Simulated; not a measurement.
Calculated ²⁷Al NMR of the central transition for AlHO2

Cell: a Materials Project structure (computed, not necessarily an observed phase), taken as it stands.

Space group Pnma (No. 62); a = 12.3929, b = 2.8885, c = 3.7181 Å.

| site | Wyckoff | site symmetry | x | y | z |
| --- | --- | --- | --- | --- | --- |
| Al | 4c | .m. | 0.5681 | 0.2500 | 0.7511 |
| H | 4c | .m. | 0.2252 | 0.7500 | 0.5759 |
| O9 | 4c | .m. | 0.9607 | 0.7500 | 0.7512 |
| O13 | 4c | .m. | 0.1685 | 0.7500 | 0.7589 |

One atom of each set is listed.

Method: Kohn–Sham DFT, r2SCAN, plane waves and PAW, scalar-relativistic, 500 eV cutoff, Γ-centred 2×8×7 k-points, Fermi–Dirac smearing 0.02 eV.

²⁷Al has I = 5/2 and Q = 146.6 mb (Pyykkö 2018); at 21.1 T its Larmor frequency is ν₀ = 234.3 MHz. Only the quadrupole interaction is simulated: positions count from each site's isotropic chemical shift, and J coupling is left out, as are shift anisotropy and dipolar coupling, which fast spinning averages.

Simulated pattern of one Al site (fast magic-angle spinning, Gaussian broadening 0.008 kHz):

offset (kHz), height and a bar:
```
  -0.3644          0 
  -0.3478          4 #
  -0.3311         12 ####
  -0.3145         19 ######
  -0.2978         20 ######
  -0.2812         22 ######
  -0.2645         23 #######
  -0.2479         25 ########
  -0.2312         28 ########
  -0.2146         31 #########
  -0.1979         48 ##############
  -0.1813        100 ##############################
  -0.1646        100 ##############################
  -0.1480         88 ##########################
  -0.1313         62 ###################
  -0.1147         52 ###############
  -0.0980         45 #############
  -0.0814         40 ############
  -0.0647         37 ###########
  -0.0481         34 ##########
  -0.0314         32 #########
  -0.0148         30 #########
   0.0019         10 ###
   0.0185          0
```

Task: Which |C_Q| and η does the pattern imply?

Result: The pattern spans 0.347 kHz before broadening and its centre of gravity is at -0.155 kHz, which fixes P_Q; the places of the horns and steps fix η. That gives P_Q = 2.46 MHz, |C_Q| = 2.19 MHz and η = 0.87. The sign of C_Q can't be read from the pattern.

At this cell the r2SCAN pressure is -6 GPa, so with r2SCAN the cell would shrink if it were relaxed. The entry's cell may itself be off. The largest force is 0.6 eV/Å, so the atoms aren't at the calculated equilibrium and relaxing them would move these values. With these PAW files V_zz is typically within 2 to 3 % of all-electron values, but misses above 10 % occur on Al.

The run behind this (16 atoms in its input) needed 42 s on one thread of Arm Neoverse V2. Launch command: `dft run input.yaml --threads 1 --pin off --max-ram 2560MiB --backend cpu --events-out ev --progress --plain --runs-dir out`. The host was shared, so the time is rough. The program was a development build.
